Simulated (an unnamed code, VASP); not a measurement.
## MnO in VASP and in the unnamed code

```xyz
2
Lattice="0.0000 2.2239 2.2239 2.2239 0.0000 2.2239 2.2239 2.2239 0.0000" Properties=species:S:1:pos:R:3 pbc="T T T"
Mn    0.0000    0.0000    0.0000
O     2.2239    2.2239    2.2239
```

The cell is a database's computed one.

Alike in both runs: task relaxation of cell and atoms; functional LDA; k mesh 10 × 10 × 10; occupations fermi-dirac, width 0.05 eV; collinear spin.

|  | VASP | unnamed code |
| --- | --- | --- |
| version | VASP 6.6.1 | unnamed code |
| potentials or method | VASP PAW LDA potentials, release 64 (Mn_pv, O), cutoff 600 eV | all-electron LAPW, scalar-relativistic |

```tsv
	VASP	unnamed code	unnamed code less VASP
net moment per atom (μB)	1.98	2.06	+0.085
size of the moment on the site where the two differ most (μB)	3.64	3.70	+0.059
relaxed volume (Å³/atom)	9.32	9.45	+0.128
relaxed cell length with the largest relative difference (Å)	2.976	2.990	+0.0135
energy change over the relaxation (meV/atom)	-110	-98	+12.8
```

Site moments also hang on the region over which each program counts them. The unnamed code ran all-electron here, so the differences hold the error of VASP's frozen core and of both bases.

Caveats: a cell with one magnetic atom can't hold antiferromagnetic order, which such compounds often take; the volume moved by over 15 % (VASP).

Cost of the runs:

- unnamed code: 44 s of wall time on 2 threads of an Arm Neoverse V2, started by `dft run input.yaml --threads 2 --pin off --max-ram 6144MiB --backend cpu --events-out ev --progress --plain --runs-dir out`.

Each time is that of a single run on a shared host, so it is rough. The unnamed code's time covers its whole relaxation, of 7 steps. The unnamed code was a development build.
